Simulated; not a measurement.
# TiGa: energy from the work of forces and stress

```
Ti Ga
1.0
     2.79596    0.00000    0.00000
     0.00000    2.79596    0.00000
     0.00000    0.00000    3.95289
Ti Ga
1 1
Direct
  0.50000 0.50000 0.50000
  0.00000 0.00000 0.00000
```

Computed with DFT PBE, scalar-relativistic, plane waves, PAW.

Cutoff 420 eV; k points 16×16×10 on the computed 2-atom cell (Γ-centred); Gaussian smearing, width 0.10 eV; no spin polarisation.

At the start the stress (GPa, compression positive, xx yy zz yz xz xy) is 2.41 2.41 2.11 0.00 0.00 0.00 and all forces are under 0.005 eV/Å. Each variant moves atoms by u and then strains the cell by ε, so an atom ends at (r + u)(1 + ε); shears are tensor components, each standing twice in ε. The starting volume is 30.90 Å³.

Variant 1: strain (xx yy zz yz xz xy, %) -0.48 -0.48 -9.48 0.00 0.00 0.00. There the stress is 16.98 16.98 25.82 0.00 0.00 0.00 GPa.

Variant 2: strain (xx yy zz yz xz xy, %) 7.58 7.58 -1.42 0.00 0.00 0.00. There the stress is -11.72 -11.72 -6.54 0.00 0.00 0.00 GPa.

Variant 3: strain (xx yy zz yz xz xy, %) -0.59 -0.59 5.41 0.00 0.00 0.00. There the stress is -0.30 -0.30 -6.73 0.00 0.00 0.00 GPa.

Variant 4: strain (xx yy zz yz xz xy, %) -2.74 -2.74 3.26 0.00 0.00 0.00. There the stress is 7.78 7.78 0.69 0.00 0.00 0.00 GPa.

Problem. Estimate each change of free energy from forces and stresses by the trapezoid rule along the path (r + tu)(1 + tε), t from 0 to 1, and compare with the computed change.

Solution. The derivative of the energy along the path is −F·u(1 + tε) for the atoms and −V σ(1 + tε)⁻¹ : ε for the cell, with F, σ and V taken at t (σ positive in compression; 1 eV/Å³ = 160.2 GPa). Averaging t = 0 and t = 1 gives, in meV per atom:
```json
{"variant": "1", "work on atoms": "0.0", "work on cell": "134.6", "sum": "134.6", "computed": "128.5"}
{"variant": "2", "work on atoms": "0.0", "work on cell": "69.5", "sum": "69.5", "computed": "80.5"}
{"variant": "3", "work on atoms": "0.0", "work on cell": "13.0", "sum": "13.0", "computed": "13.7"}
{"variant": "4", "work on atoms": "0.0", "work on cell": "22.7", "sum": "22.7", "computed": "22.2"}
```

The rule is exact for a quadratic energy surface and overshoots a term ct³ by c/2, so the difference between the last two columns measures the net anharmonic part along the path (terms of opposite sign can cancel, and the finite basis adds a little): 2 to 14 % here.

Cost: 5 timed runs behind this (PBE single point; inputs of 2 atoms) needed 2.9 to 3.7 s of wall time each (median 3.1 s), on one thread (processor not recorded). The program was a development build.
